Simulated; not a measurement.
# SnS: normal modes, part 2 of 4

The task, for SnS: relax the cell and get the zone-centre phonons.

DFT PBEsol, scalar-relativistic, plane waves, PAW.

**3. The relaxation**

The COD cell was measured well above room temperature, so it is larger than a cold one.

input.yaml

```yaml
crystal:
  lattice:
    - [2.074, -5.74, 0.0]
    - [2.074, 5.74, 0.0]
    - [0.0, 0.0, 4.177]
  atoms:
    - { symbol: Sn, position: [0.88, 0.12, 0.25] }
    - { symbol: Sn, position: [0.12, 0.88, 0.75] }
    - { symbol: S, position: [0.651, 0.349, 0.25] }
    - { symbol: S, position: [0.349, 0.651, 0.75] }
basis:
  ecutwfc: 420
kpoints:
  mp_grid: { grid: [8, 8, 8] }
hamiltonian:
  xc: pbesol
scf:
  occupations: { method: gaussian, width: 0.02 }
output:
  forces: true
  stress: true
  eigenvalues: true
  write_density: true
  write_potential: true
  elf: true
  volumetric_format: npy
relax:
  adjacent_minimum: "off"
  f_tol: 0.005
  max_steps: 80
  cell: { stress_tol: 0.05 }
```

Run with:

```console
$ dft run input.yaml --threads 2 --pin off --max-ram 5120MiB --backend cpu --events-out ev --progress --plain --runs-dir out
```

Log:

```text
Warning: RAYON_NUM_THREADS=2 ignored (pool sized by the plan → 2); use --threads N
Engine: dft, aarch64-unknown-linux-gnu
Pseudopotentials: kind: paw
Pseudopotential: Sn, paw, valence charge 14, recommended cutoff 420 eV (normal), Sn.paw
Pseudopotential: S, paw, valence charge 6, recommended cutoff 420 eV (normal), S.paw
Functional definition: PBEsol
  exchange = pbesol_x
  correlation = pbesol_c
Crystal: 4 atoms, lattice volume = 99.452 Å³
Basis set: ecut = 420 eV, 1941 PW (Γ), exchange–correlation on 90×90×60 points (8 copies of the dense FFT grid, shifted against one another)
Bands: 24, of which v1, the nominal top of the filled ones, is band 20 counted from 1 (19 counted from 0)
Symmetry: 8 space group operations
Space group: Cmcm (ITA 63), of the structure as read, at distance tolerance 4.6e-5 Å
k-points: 105 of 512
Non-local potential: Sn, projectors of the file, l = 0: 2, l = 1: 2, l = 2: 2, l = 3: 2
Non-local potential: S, projectors of the file, l = 0: 2, l = 1: 2, l = 2: 2
PAW form: soft (Blöchl's): semilocal exchange-correlation on the pseudo side does not see the compensation charge
PAW frozen core: Sn, regenerated for the run's functional, and the local potential with it (the file was generated under x = pbe(κ = 0.804, μ = 0.2195149727645171), c = pbe(β = 0.06672455060314922))
PAW frozen core: S, regenerated for the run's functional, and the local potential with it (the file was generated under x = pbe(κ = 0.804, μ = 0.2195149727645171), c = pbe(β = 0.06672455060314922))
PAW one-centre angular grid: Sn, 590 points (default); XC on 64 Gauss nodes
PAW one-centre angular grid: S, 110 points (default); XC on 64 Gauss nodes
Initial density: superposition of atomic densities (neutral atoms: chi_scale 0, normalization atom), corrected by the library's trained network
Initial wavefunctions: pseudopotential atomic-orbital guess
Functional: x = pbesol(κ = 0.804, μ = 0.12345679012345678), c = pbesol(β = 0.046)
SCF iter   1: F=—  HF=-13671.143283 eV  |F-HF|=—  |Δ(HF+E_count)|=         —  Δρ=5.11e-3  dr2=4.96e-2  ethr=1.77e-3  ⟨swp⟩=7.0  Hψ=12546  notcnv=0
preconditioner: auto → Resta (q_TF=auto, 2.344 Å⁻¹)  ε∞=3.2  [insulator: Δε(μ)=0.650 eV  Ē_g=15.918 eV  σ=0.020 eV  W_gap=1.00  n_scr=26 (ndim 8)  ℏωp=23.5 eV  f_vac=0.000  D(μ)=0.00/eV (n_scr^D=0)  ε∞_Penn≈3.2]
SCF iter   2: F=—  HF=-13671.128703 eV  |F-HF|=—  |Δ(HF+E_count)|=   1.46e-2  Δρ=1.43e-3  dr2=2.08e-3  ethr=1.24e-4  ⟨swp⟩=2.1  Hψ=4204  notcnv=0
SCF iter   3: F=—  HF=-13671.128237 eV  |F-HF|=—  |Δ(HF+E_count)|=   4.66e-4  Δρ=5.64e-4  dr2=2.80e-4  ethr=5.20e-6  ⟨swp⟩=2.1  Hψ=4935  notcnv=0
SCF iter   4: F=—  HF=-13671.128275 eV  |F-HF|=—  |Δ(HF+E_count)|=   3.87e-5  Δρ=1.87e-4  dr2=3.27e-5  ethr=7.01e-7  ⟨swp⟩=1.0  Hψ=2520  notcnv=0
SCF iter   5: F=—  HF=-13671.128261 eV  |F-HF|=—  |Δ(HF+E_count)|=   1.46e-5  Δρ=2.27e-5  dr2=4.59e-7  ethr=8.17e-8  ⟨swp⟩=2.4  Hψ=3566  notcnv=0
SCF iter   6: F=-13671.128261 eV  HF=-13671.128261 eV  |F-HF|=3.41e-9  |Δ(HF+E_count)|=   3.67e-7  Δρ=4.73e-6  dr2=3.33e-8  ethr=2.50e-10  ⟨swp⟩=10.3  Hψ=18708  notcnv=0
SCF 1 converged in 6 iterations: F = -13671.128261 eV  dr2 = 3.33e-8
relax step   1: F+E_penalty+E_count = -13671.12826112 eV  Δ(F+E_penalty+E_count) = +0.000e0 eV  max|allowed force component| = 4.875e-1 eV/Å  Δτ_max = 0.0000 Å  P = -4.311 GPa  Ω = 99.452 Å³  (6 SCF iters, dr2 threshold 1.00e-7 eV, accepted)
Crystal: 4 atoms, lattice volume = 88.400 Å³
Basis set: ecut = 420 eV, 1693 PW (Γ), exchange–correlation on 90×90×60 points (8 copies of the dense FFT grid, shifted against one another)
Initial density: handed on by an earlier stage of this run
Initial wavefunctions: those handed on with the density
iter 1 solved again at ethr=1.20e-4 eV; its pass at ethr=3.10e-3 eV (dr2=4.78e-2 eV) is discarded
SCF iter   1: F=—  HF=-13671.142493 eV  |F-HF|=—  |Δ(HF+E_count)|=         —  Δρ=8.09e-3  dr2=4.72e-2  ethr=1.20e-4  ⟨swp⟩=1.6  Hψ=16948  notcnv=0
preconditioner: auto → Resta (q_TF=auto, 2.391 Å⁻¹)  ε∞=3.3  [insulator: Δε(μ)=0.259 eV  Ē_g=16.522 eV  σ=0.020 eV  W_gap=1.00  n_scr=26 (ndim 8)  ℏωp=25.0 eV  f_vac=0.000  D(μ)=0.00/eV (n_scr^D=0)  ε∞_Penn≈3.3]
SCF iter   2: F=—  HF=-13671.131914 eV  |F-HF|=—  |Δ(HF+E_count)|=   1.06e-2  Δρ=4.46e-3  dr2=1.37e-2  ethr=1.18e-4  ⟨swp⟩=3.0  Hψ=3768  notcnv=0
SCF iter   3: F=—  HF=-13671.128408 eV  |F-HF|=—  |Δ(HF+E_count)|=   3.51e-3  Δρ=7.54e-4  dr2=6.53e-4  ethr=3.42e-5  ⟨swp⟩=3.1  Hψ=3973  notcnv=0
SCF iter   4: F=—  HF=-13671.128259 eV  |F-HF|=—  |Δ(HF+E_count)|=   1.49e-4  Δρ=1.64e-4  dr2=1.69e-5  ethr=1.63e-6  ⟨swp⟩=2.0  Hψ=4620  notcnv=0
SCF iter   5: F=—  HF=-13671.128262 eV  |F-HF|=—  |Δ(HF+E_count)|=   2.27e-6  Δρ=3.26e-5  dr2=1.02e-6  ethr=4.23e-8  ⟨swp⟩=3.0  Hψ=4805  notcnv=0
SCF iter   6: F=-13671.128262 eV  HF=-13671.128262 eV  |F-HF|=3.83e-8  |Δ(HF+E_count)|=   9.51e-8  Δρ=8.48e-6  dr2=8.55e-8  ethr=1.00e-9  ⟨swp⟩=11.8  Hψ=20380  notcnv=0
SCF 2 converged in 6 iterations: F = -13671.128262 eV  dr2 = 8.55e-8
relax step   2: F+E_penalty+E_count = -13671.12826165 eV  Δ(F+E_penalty+E_count) = -5.234e-7 eV  max|allowed force component| = 6.237e-1 eV/Å  Δτ_max = 0.1473 Å  P = +4.218 GPa  Ω = 88.400 Å³  energy of the carried Pulay correction = +1.962e-3 eV  (6 SCF iters, dr2 threshold 4.00e-7 eV, rejected (line search))
Crystal: 4 atoms, lattice volume = 93.686 Å³
Basis set: ecut = 420 eV, 1837 PW (Γ), exchange–correlation on 90×90×60 points (8 copies of the dense FFT grid, shifted against one another)
iter 1 solved again at ethr=8.50e-5 eV; its pass at ethr=3.10e-3 eV (dr2=3.40e-2 eV) is discarded
SCF iter   1: F=—  HF=-13671.255111 eV  |F-HF|=—  |Δ(HF+E_count)|=         —  Δρ=6.10e-3  dr2=3.30e-2  ethr=8.50e-5  ⟨swp⟩=2.0  Hψ=16941  notcnv=0
preconditioner: auto → Resta (q_TF=auto, 2.367 Å⁻¹)  ε∞=3.3  [insulator: Δε(μ)=0.337 eV  Ē_g=16.122 eV  σ=0.020 eV  W_gap=1.00  n_scr=26 (ndim 8)  ℏωp=24.3 eV  f_vac=0.000  D(μ)=0.00/eV (n_scr^D=0)  ε∞_Penn≈3.3]
SCF iter   2: F=—  HF=-13671.248789 eV  |F-HF|=—  |Δ(HF+E_count)|=   6.32e-3  Δρ=3.23e-3  dr2=7.41e-3  ethr=8.24e-5  ⟨swp⟩=2.8  Hψ=4346  notcnv=0
SCF iter   3: F=—  HF=-13671.247453 eV  |F-HF|=—  |Δ(HF+E_count)|=   1.34e-3  Δρ=7.39e-4  dr2=5.25e-4  ethr=1.85e-5  ⟨swp⟩=2.0  Hψ=2938  notcnv=0
SCF iter   4: F=—  HF=-13671.247389 eV  |F-HF|=—  |Δ(HF+E_count)|=   6.40e-5  Δρ=1.08e-4  dr2=8.94e-6  ethr=1.31e-6  ⟨swp⟩=3.0  Hψ=4840  notcnv=0
SCF iter   5: F=—  HF=-13671.247374 eV  |F-HF|=—  |Δ(HF+E_count)|=   1.49e-5  Δρ=2.78e-5  dr2=6.49e-7  ethr=2.24e-8  ⟨swp⟩=2.0  Hψ=4189  notcnv=0
SCF iter   6: F=—  HF=-13671.247373 eV  |F-HF|=—  |Δ(HF+E_count)|=   1.26e-6  Δρ=5.26e-6  dr2=3.71e-8  ethr=1.62e-9  ⟨swp⟩=3.0  Hψ=4638  notcnv=0
SCF iter   7: F=—  HF=-13671.247373 eV  |F-HF|=—  |Δ(HF+E_count)|=   8.77e-9  Δρ=1.89e-6  dr2=5.42e-9  ethr=9.28e-11  ⟨swp⟩=2.0  Hψ=3570  notcnv=0
SCF iter   8: F=—  HF=-13671.247373 eV  |F-HF|=—  |Δ(HF+E_count)|=  3.44e-10  Δρ=3.55e-7  dr2=1.40e-10  ethr=1.36e-11  ⟨swp⟩=2.0  Hψ=3355  notcnv=0
SCF iter   9: F=-13671.247373 eV  HF=-13671.247373 eV  |F-HF|=1.82e-12  |Δ(HF+E_count)|=  5.82e-11  Δρ=6.37e-8  dr2=3.42e-12  ethr=1.00e-12  ⟨swp⟩=6.8  Hψ=12355  notcnv=0
the search or the solves at the SCF's close seem to have found levels that the self-consistency loop had missed (the run counts 1). By its estimate they hold under 1e-12 electrons; where the run keeps them, the occupations were computed again with them
SCF 3 converged in 9 iterations: F = -13671.247373 eV  dr2 = 3.42e-12
relax step   3: F+E_penalty+E_count = -13671.24737300 eV  Δ(F+E_penalty+E_count) = -1.191e-1 eV  max|allowed force component| = 8.518e-2 eV/Å  Δτ_max = 0.0352 Å  P = -1.036 GPa  Ω = 93.686 Å³  energy of the carried Pulay correction = +9.956e-4 eV  (9 SCF iters, accepted)
Crystal: 4 atoms, lattice volume = 91.950 Å³
Basis set: ecut = 420 eV, 1797 PW (Γ), exchange–correlation on 90×90×60 points (8 copies of the dense FFT grid, shifted against one another)
iter 1 solved again at ethr=1.61e-6 eV; its pass at ethr=3.10e-3 eV (dr2=6.45e-4 eV) is discarded
SCF iter   1: F=—  HF=-13671.253848 eV  |F-HF|=—  |Δ(HF+E_count)|=         —  Δρ=5.68e-4  dr2=5.89e-4  ethr=1.61e-6  ⟨swp⟩=2.0  Hψ=16372  notcnv=0
preconditioner: auto → Resta (q_TF=auto, 2.375 Å⁻¹)  ε∞=3.3  [insulator: Δε(μ)=0.191 eV  Ē_g=16.242 eV  σ=0.020 eV  W_gap=1.00  n_scr=26 (ndim 8)  ℏωp=24.5 eV  f_vac=0.000  D(μ)=0.00/eV (n_scr^D=0)  ε∞_Penn≈3.3]
SCF iter   2: F=—  HF=-13671.253739 eV  |F-HF|=—  |Δ(HF+E_count)|=   1.08e-4  Δρ=3.38e-4  dr2=1.54e-4  ethr=1.47e-6  ⟨swp⟩=2.0  Hψ=2786  notcnv=0
SCF iter   3: F=—  HF=-13671.253696 eV  |F-HF|=—  |Δ(HF+E_count)|=   4.37e-5  Δρ=7.68e-5  dr2=9.07e-6  ethr=3.86e-7  ⟨swp⟩=2.3  Hψ=3412  notcnv=0
SCF iter   4: F=—  HF=-13671.253696 eV  |F-HF|=—  |Δ(HF+E_count)|=   1.45e-7  Δρ=1.98e-5  dr2=4.19e-7  ethr=2.27e-8  ⟨swp⟩=2.8  Hψ=4470  notcnv=0
SCF iter   5: F=-13671.253696 eV  HF=-13671.253696 eV  |F-HF|=1.23e-9  |Δ(HF+E_count)|=   1.75e-7  Δρ=3.33e-6  dr2=1.34e-8  ethr=1.00e-9  ⟨swp⟩=10.7  Hψ=18605  notcnv=0
SCF 4 converged in 5 iterations: F = -13671.253696 eV  dr2 = 1.34e-8
relax step   4: F+E_penalty+E_count = -13671.25369612 eV  Δ(F+E_penalty+E_count) = -6.323e-3 eV  max|allowed force component| = 2.422e-2 eV/Å  Δτ_max = 0.0049 Å  P = +0.185 GPa  Ω = 91.950 Å³  energy of the carried Pulay correction = +1.307e-3 eV  (5 SCF iters, dr2 threshold 4.00e-7 eV, accepted)
Crystal: 4 atoms, lattice volume = 92.239 Å³
Basis set: ecut = 420 eV, 1805 PW (Γ), exchange–correlation on 90×90×60 points (8 copies of the dense FFT grid, shifted against one another)
iter 1 solved again at ethr=1.02e-7 eV; its pass at ethr=3.10e-3 eV (dr2=4.06e-5 eV) is discarded
SCF iter   1: F=—  HF=-13671.253814 eV  |F-HF|=—  |Δ(HF+E_count)|=         —  Δρ=9.38e-5  dr2=2.17e-5  ethr=1.02e-7  ⟨swp⟩=3.0  Hψ=14841  notcnv=0
preconditioner: auto → Resta (q_TF=auto, 2.374 Å⁻¹)  ε∞=3.3  [insulator: Δε(μ)=0.200 eV  Ē_g=16.227 eV  σ=0.020 eV  W_gap=1.00  n_scr=26 (ndim 8)  ℏωp=24.5 eV  f_vac=0.000  D(μ)=0.00/eV (n_scr^D=0)  ε∞_Penn≈3.3]
SCF iter   2: F=—  HF=-13671.253793 eV  |F-HF|=—  |Δ(HF+E_count)|=   2.06e-5  Δρ=5.04e-5  dr2=4.06e-6  ethr=5.42e-8  ⟨swp⟩=2.2  Hψ=3042  notcnv=0
SCF iter   3: F=—  HF=-13671.253792 eV  |F-HF|=—  |Δ(HF+E_count)|=   9.83e-7  Δρ=1.34e-5  dr2=3.32e-7  ethr=1.02e-8  ⟨swp⟩=2.4  Hψ=3423  notcnv=0
SCF iter   4: F=-13671.253792 eV  HF=-13671.253792 eV  |F-HF|=1.32e-9  |Δ(HF+E_count)|=   3.57e-8  Δρ=3.85e-6  dr2=1.54e-8  ethr=4.20e-10  ⟨swp⟩=10.9  Hψ=18230  notcnv=0
SCF 5 converged in 4 iterations: F = -13671.253792 eV  dr2 = 1.54e-8
relax step   5: F+E_penalty+E_count = -13671.25379235 eV  Δ(F+E_penalty+E_count) = -9.623e-5 eV  max|allowed force component| = 1.071e-2 eV/Å  Δτ_max = 0.0008 Å  P = +0.004 GPa  Ω = 92.239 Å³  energy of the carried Pulay correction = +1.255e-3 eV  (4 SCF iters, dr2 threshold 1.68e-7 eV, accepted)
Crystal: 4 atoms, lattice volume = 92.180 Å³
iter 1 solved again at ethr=1.25e-8 eV; its pass at ethr=3.10e-3 eV (dr2=5.01e-6 eV) is discarded
SCF iter   1: F=—  HF=-13671.253842 eV  |F-HF|=—  |Δ(HF+E_count)|=         —  Δρ=7.30e-5  dr2=6.24e-6  ethr=1.25e-8  ⟨swp⟩=3.0  Hψ=15243  notcnv=0
preconditioner: auto → Resta (q_TF=auto, 2.374 Å⁻¹)  ε∞=3.3  [insulator: Δε(μ)=0.193 eV  Ē_g=16.227 eV  σ=0.020 eV  W_gap=1.00  n_scr=26 (ndim 8)  ℏωp=24.5 eV  f_vac=0.000  D(μ)=0.00/eV (n_scr^D=0)  ε∞_Penn≈3.3]
SCF iter   2: F=—  HF=-13671.253824 eV  |F-HF|=—  |Δ(HF+E_count)|=   1.76e-5  Δρ=3.73e-5  dr2=9.66e-7  ethr=1.25e-8  ⟨swp⟩=2.0  Hψ=3300  notcnv=0
SCF iter   3: F=—  HF=-13671.253824 eV  |F-HF|=—  |Δ(HF+E_count)|=   2.54e-7  Δρ=9.91e-6  dr2=6.58e-8  ethr=2.41e-9  ⟨swp⟩=2.1  Hψ=3282  notcnv=0
SCF iter   4: F=-13671.253824 eV  HF=-13671.253824 eV  |F-HF|=7.31e-10  |Δ(HF+E_count)|=   1.06e-8  Δρ=1.30e-6  dr2=2.06e-9  ethr=1.85e-11  ⟨swp⟩=9.5  Hψ=16787  notcnv=0
SCF 6 converged in 4 iterations: F = -13671.253824 eV  dr2 = 2.06e-9
relax step   6: F+E_penalty+E_count = -13671.25382394 eV  Δ(F+E_penalty+E_count) = -3.159e-5 eV  max|allowed force component| = 2.130e-3 eV/Å  Δτ_max = 0.0017 Å  P = -0.002 GPa  Ω = 92.180 Å³  energy of the carried Pulay correction = +1.266e-3 eV  (4 SCF iters, dr2 threshold 7.42e-9 eV, accepted)
Basis set: ecut = 420 eV, 1805 PW (Γ), exchange–correlation on 90×90×54 points (8 copies of the dense FFT grid, shifted against one another)
Initial wavefunctions: pseudopotential atomic-orbital guess (no wavefunctions were taken with the density)
iter 1 solved again at ethr=1.96e-7 eV; its pass at ethr=3.10e-3 eV (dr2=7.84e-5 eV) is discarded
SCF iter   1: F=—  HF=-13671.252589 eV  |F-HF|=—  |Δ(HF+E_count)|=         —  Δρ=6.47e-5  dr2=5.40e-7  ethr=1.96e-7  ⟨swp⟩=3.1  Hψ=18981  notcnv=0
preconditioner: auto → Resta (q_TF=auto, 2.374 Å⁻¹)  ε∞=3.3  [insulator: Δε(μ)=0.193 eV  Ē_g=16.228 eV  σ=0.020 eV  W_gap=1.00  n_scr=26 (ndim 8)  ℏωp=24.5 eV  f_vac=0.000  D(μ)=0.00/eV (n_scr^D=0)  ε∞_Penn≈3.3]
SCF iter   2: F=—  HF=-13671.252589 eV  |F-HF|=—  |Δ(HF+E_count)|=   2.56e-8  Δρ=3.22e-5  dr2=1.41e-7  ethr=1.35e-9  ⟨swp⟩=2.1  Hψ=4480  notcnv=0
SCF iter   3: F=—  HF=-13671.252589 eV  |F-HF|=—  |Δ(HF+E_count)|=   2.72e-7  Δρ=5.90e-6  dr2=8.51e-9  ethr=3.52e-10  ⟨swp⟩=2.2  Hψ=4611  notcnv=0
SCF iter   4: F=—  HF=-13671.252589 eV  |F-HF|=—  |Δ(HF+E_count)|=   7.80e-9  Δρ=5.24e-7  dr2=3.30e-10  ethr=2.13e-11  ⟨swp⟩=2.0  Hψ=3414  notcnv=0
SCF iter   5: F=-13671.252589 eV  HF=-13671.252589 eV  |F-HF|=1.82e-12  |Δ(HF+E_count)|=  1.20e-10  Δρ=1.40e-7  dr2=1.10e-11  ethr=1.00e-12  ⟨swp⟩=7.3  Hψ=13248  notcnv=0
SCF 7 converged in 5 iterations: F = -13671.252589 eV  dr2 = 1.10e-11
relax step   7: F+E_penalty+E_count = -13671.25258916 eV  Δ(F+E_penalty+E_count) = +1.235e-3 eV  max|allowed force component| = 1.775e-3 eV/Å  Δτ_max = 0.0000 Å  P = -0.002 GPa  Ω = 92.180 Å³  stress off target by 8.57e-3 GPa  SCF on the basis re-selected at this cell (its energy is not comparable with the rows above)  (5 SCF iters)
basis re-selected at this cell: Δ(F+E_penalty+E_count) = +1.235e-3 eV, ΔP = -0.000 GPa vs the last step (what re-selecting the basis moved, of the pressure what is left beyond the Pulay correction that the steps carried, after the strain that the cell walked since its last selection, with what the two solves' SCF thresholds leave and, on support functions, any second-order correction that the steps lacked; it is no measure of the basis error at this ecutwfc). The dense FFT grid was sized anew with the basis: this SCF ran on 45×45×27 points, the steps before it on 45×45×30, so part of this shift can come from that change (see relax.cell in the input reference). This SCF's stress stands 8.57e-3 GPa from its target on what of the cell is left free (relax.cell.stress_tol is 5.00e-2 GPa) and its largest allowed force component is 1.77e-3 eV/Å (relax.f_tol is 5.00e-3 eV/Å): within both
SCF converged after 5 iterations
Free energy (F): -13671.252589 eV
Harris-Foulkes:  -13671.252589 eV  (|F-HF|=1.82e-12)
Internal energy: -13671.252589 eV  (E = F + TS)
E sigma→0 (E₀):  -13671.252589 eV
Fermi energy:    9.059520 eV
--- Per-component energies (eV) ---
  E_band       = -181.094778
  E_kinetic    = 584.922447
  E_local      = -2056.587537  (includes V_loc(G=0)·N_el)
  E_nonlocal   = -4.229259
  E_hartree    = 1187.524317
  E_xc         = -952.429015
  E_vxc        = -370.139504  (∫ρ·V_xc dr)
  E_paw        = -9292.935443  (= ΣΔE_a)
  E_vpaw       = -710.109541  (= ΣTr[D̂ρ^β])
  E_aug_tail   = 0.000002  (compensation charges beyond the density's cutoff)
  E_ewald      = -3138.211680
  E_core_change = 0.693578  (= ΣΔE_core)
  E_smearing   = -0.000000  (= −TS)
  E_closure    = 0.000000  (closes the sum)
  Σ components = -13671.252589   (vs F -13671.252589, Δ=0.00e0)
--- Forces (eV/Å), atoms counted from 1 ---
  atom   1  Sn     0.00000000     0.00131054     0.00000000
  atom   2  Sn     0.00000000    -0.00131054    -0.00000000
  atom   3  S      0.00000000    -0.00177498    -0.00000000
  atom   4  S      0.00000000     0.00177498     0.00000000
  max |Σ_I F_I| component: 0.00e0 eV/Å
--- Stress (GPa, compression-positive) ---
        0.008568       0.000000       0.000000
        0.000000      -0.007626      -0.000000
        0.000000      -0.000000      -0.006852
  P = ⅓ Tr σ = -0.0020 GPa (-0.020 kbar)
--- Band table (eV; the first three rows and the last of 105) ---
  k-point 0: bands = ["-12.4250", "-12.4186", "-12.3962", "-12.3946", "-12.3937", "-12.3919", "-12.3605", "-12.3489", "-12.3458", "-12.3021", "-5.2038", "-3.2506", "2.9086", "3.0815", "4.1526", "4.9720", "5.3617", "6.2224", "6.7825", "8.2026", "12.2825", "12.9660", "13.0979", "13.7395"]
  k-point 1: bands = ["-12.4193", "-12.4170", "-12.4024", "-12.3974", "-12.3949", "-12.3848", "-12.3601", "-12.3476", "-12.3447", "-12.3059", "-5.1067", "-3.2555", "2.4619", "3.1427", "3.8316", "5.3306", "5.4822", "6.3250", "7.0510", "8.1105", "12.2510", "12.5575", "13.1486", "13.3363"]
  k-point 2: bands = ["-12.4134", "-12.4094", "-12.4036", "-12.4017", "-12.4017", "-12.3728", "-12.3599", "-12.3449", "-12.3426", "-12.3160", "-4.8269", "-3.3143", "1.7632", "2.7959", "3.7410", "5.7552", "5.8239", "6.5878", "7.6151", "7.9396", "11.4667", "11.5338", "11.7935", "12.6889"]
  k-point 104: bands = ["-12.4120", "-12.4120", "-12.4060", "-12.4060", "-12.3820", "-12.3820", "-12.3462", "-12.3462", "-12.3296", "-12.3296", "-3.8528", "-3.8528", "0.8155", "0.8155", "6.6165", "6.6165", "6.8429", "6.8429", "7.7915", "7.7915", "10.8919", "10.8919", "11.2852", "11.2852"]
--- Relaxed structure (6 steps of the walk, 5 accepted, 1 SCFs on fresh bases) ---
  F+E_penalty+E_count = -13671.25258916 eV   max|allowed force component| = 1.775e-3 eV/Å   (the final SCF, on the basis selected at the relaxed cell)
  cell:  # Å, volume = 92.1799 Å³
    - [2.0189682986600928, -5.651744395502824, 0.0]
    - [2.0189682986600928, 5.651744395502824, 0.0]
    - [0.0, 0.0, 4.039187571690263]
  atoms:
    - { symbol: Sn, position: [0.8767514137893146, 0.1232485862106853, 0.25] }
    - { symbol: Sn, position: [0.1232485862106853, 0.8767514137893146, 0.75] }
    - { symbol: S, position: [0.6477541420448446, 0.3522458579551554, 0.25] }
    - { symbol: S, position: [0.3522458579551554, 0.6477541420448446, 0.75] }
```

Run time: 60 s. Hardware: 2 threads of Arm Neoverse V1, shared host; peak memory 0.54 GiB.

The steps of the relaxation:

| step | energy from step 1 (eV/cell) | largest force component (eV/Å) | pressure (GPa) | volume (Å³) |
| --- | --- | --- | --- | --- |
| 1 | 0.0000 | 0.4875 | -4.31 | 99.45 |
| 2 | 0.0000 | 0.6237 | 4.22 | 88.40 |
| 3 | -0.1191 | 0.0852 | -1.04 | 93.69 |
| 4 | -0.1254 | 0.0242 | 0.19 | 91.95 |
| 5 | -0.1255 | 0.0107 | 0.00 | 92.24 |
| 6 | -0.1256 | 0.0021 | 0.00 | 92.18 |
| 7 | -0.1243 | 0.0018 | 0.00 | 92.18 |

Step 1 is the start. Step 7 repeats the geometry before it on a plane-wave basis chosen anew for that cell, so its energy need not be comparable with the rows above. Step 2 was tried and not accepted.

Lengths and angles in the start's conventional setting:

|  | before | after | change |
| --- | --- | --- | --- |
| a (Å) | 4.148 | 4.038 | -2.7 % |
| b (Å) | 11.480 | 11.303 | -1.5 % |
| c (Å) | 4.177 | 4.039 | -3.3 % |
| volume (Å³/atom) | 24.86 | 23.04 | -7.3 % |
| shortest distance (Å) | 2.629 | 2.588 | -1.5 % |
| space group (0.01 Å) | Cmcm | Cmcm | same |

Forces and stress were held to the start's 8 operations: a distortion of lower symmetry was not tested.

The maps below are laid out on this run's own conventional cell (a, b, c = 4.038, 11.303, 4.039 Å).

Density in a lattice plane of the grid's cell (edges 11.30 and 4.04 Å, at 0.000 of the third edge), which holds Sn and S.

Values in e/Å³, 6 rows by 12 columns:
```
0.15 0.07 0.07 0.04 0.08 0.06 0.05 0.82 0.90 0.42 3.54 4.04
0.15 0.07 0.07 0.04 0.08 0.06 0.05 0.82 0.90 0.42 3.54 4.04
0.12 0.34 0.29 0.13 0.45 0.23 0.04 0.23 0.45 0.13 0.29 0.34
0.15 4.04 3.54 0.42 0.90 0.82 0.05 0.06 0.08 0.04 0.07 0.07
0.15 4.04 3.54 0.42 0.90 0.82 0.05 0.06 0.08 0.04 0.07 0.07
0.12 0.34 0.29 0.13 0.45 0.23 0.04 0.23 0.45 0.13 0.29 0.34
```
Columns run along the first of these edges and rows up along the second, over one cell in 12 and 6 even steps from the bottom left corner. Atoms in the plane (fractional): Sn at (0.12, 0.25), Sn at (0.88, 0.75), S at (0.35, 0.25), S at (0.65, 0.75).

ELF in the same plane.

Ten even steps from ' ' (0.00) to '@' (0.86):
```
==........    ..----..    ##@@%%##@@**::::..::++
**..                    ..%%@@::  @@##--      ==
==........    ..----..    ##@@%%##@@**::::..::++
::====----::--##@@@@##::  ::##@@@@##--::----====
==++::..::::**@@##%%@@##    ..----..    ........
**==      --##@@  ::@@%%..                    ..
==++::..::::**@@##%%@@##    ..----..    ........
::====----::--##@@@@##::  ::##@@@@##--::----====
```
Columns run along the first of these edges and rows up along the second, over one cell in 24 and 8 even steps from the bottom left corner. Atoms in the plane (fractional): Sn at (0.12, 0.25), Sn at (0.88, 0.75), S at (0.35, 0.25), S at (0.65, 0.75).

Both are smooth fields of the valence electrons: close to the nuclei they are not physical.

Maxima of ELF outside the ion cores: 0.87 in the shell around S, 0.8 Å from S; 0.52 beside Sn, off the lines to its neighbours, 1.4 Å from Sn.

(Part 2 of 4 ends here.)
